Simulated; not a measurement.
# Calculated gradients around a point defect for Si with Sn replacing Si

Defect: Sn replacing Si, neutral cell, 54 atoms; a supercell of Si (diamond type, Fd-3m) built from a structure deposited in the COD, with the ions relaxed around the defect (PBE).

Space group F-43m (No. 216); a = 16.2921 Å.

```csv
site,Wyckoff,site symmetry,x,y,z
Sn,4a,-43m,0.0000,0.0000,0.0000
Si2,48h,..m,0.1679,0.0001,0.1679
Si5,16e,.3m,0.3334,0.8334,0.1666
Si9,16e,.3m,0.6666,0.6666,0.3334
Si15,24f,2.mm,0.5000,0.6666,0.5000
Si28,16e,.3m,0.0890,0.9110,0.0890
Si29,24g,2.mm,0.2500,0.9167,0.2500
Si33,48h,..m,0.5832,0.7499,0.4168
Si41,16e,.3m,0.4167,0.5833,0.4167
Si54,4c,-43m,0.7500,0.2500,0.7500
```

One atom of each set is listed; the run and its k-mesh use a cell of 54 atoms with edges of 11.52, 11.52, 11.52 Å.

All values are calculated (DFT, PBE, plane waves and PAW (field gradients read without the response of the frozen cores, which leaves them typically 4 to 6 % off), scalar-relativistic, 420 eV cutoff, Γ-centred 3×3×3 k-points, Fermi–Dirac smearing 0.01 eV), not measured.

V_zz is the principal component of the electric field gradient with the largest magnitude, and η = (V_xx − V_yy)/V_zz.

Question: List the sites by distance from the defect with their parameters.

Answer: The run is not spin-polarised.

| site | atoms alike | distance (Å) | V_zz (10²¹ V/m²) | η |
| --- | --- | --- | --- | --- |
| Sn | 1 | 0.00 | 0.00 | – |
| Si28 | 4 | 2.51 | 0.38 | 0.00 |
| Si2 | 12 | 3.87 | 0.34 | 0.98 |
| Si33 | 12 | 4.50 | -0.072 | 0.92 |
| Si15 | 6 | 5.43 | -0.016 | 0.01 |
| Si29 | 6 | 5.92 | -0.45 | 0.87 |
| Si5 | 4 | 6.65 | -0.019 | 0.00 |
| Si9 | 4 | 6.65 | <0.005 | – |
| Si41 | 4 | 7.05 | -0.027 | 0.00 |
| Si54 | 1 | 7.05 | 0.00 | – |

In the pure host every site is cubic and has no gradient, so all of these come from the defect and its images; values under about 0.05 can also be noise of the relaxation.

The impurity has 4 Si at 2.51 Å.

The defect repeats with the cell of 54 atoms, so it feels its images. Si29, Si5, Si9, Si41 and Si54 lie about as near to a second image as to the first, so V_zz and η there (zeros too) aren't those beside a lone defect. The relaxation keeps the site symmetry -43m of the start, so the impurity can't leave its site; a start off the site could end lower. Without spin–orbit coupling (the program notes it for Sn) the gradients can shift by some per cent, and by up to a factor of two as the program warns. With a gap of 0.5 eV on this mesh, small gradients can still move by 0.1 × 10²¹ V/m² or more as the k-mesh gets denser. Where η is near 1 the sign of V_zz means little.

Run time: the run behind this (54 atoms in its input) needed 46 s of wall time on 4 threads of Intel Xeon 6975P-C (Granite Rapids), with a peak memory of 3.7 GiB. Launch command: `dft run input.yaml --threads 4 --pin off --max-ram 8192MiB --backend cpu --events-out ev --progress --plain --runs-dir out`. The machine was shared, so the time is rough. The program was a development build.
